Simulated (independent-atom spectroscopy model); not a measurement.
Simulated microprobe data: single-scattering Monte Carlo (8000 tracks, Dirac elastic cross sections, Joy-Luo stopping), k-ratios against notional pure-element standards, absorption on the way out, no fluorescence or Coster-Kronig feeding. H to Be give no line.

Question: At 25 keV and take-off angle 40° a compound of density 5.705 g/cm³ gives the k-ratios Cd Lα 0.362, As Lα 0.340. It holds only these elements. What is its simplest formula?

Answer: The composition follows by iterating the matrix correction: CdAs₂, with mass fractions Cd 42.9 %, As 57.1 %. The matrix corrections, mass fraction over k-ratio, are Cd 1.18, As 1.68; the escaping fractions of the generated X-rays are Cd 0.66, As 0.30.

Run: 1.1 s of CPU time on 1 thread of Intel(R) Xeon(R) Processor @ 2.60GHz (shared host), peak memory 0.87 GiB. The time includes the standards where they had not yet been cached.
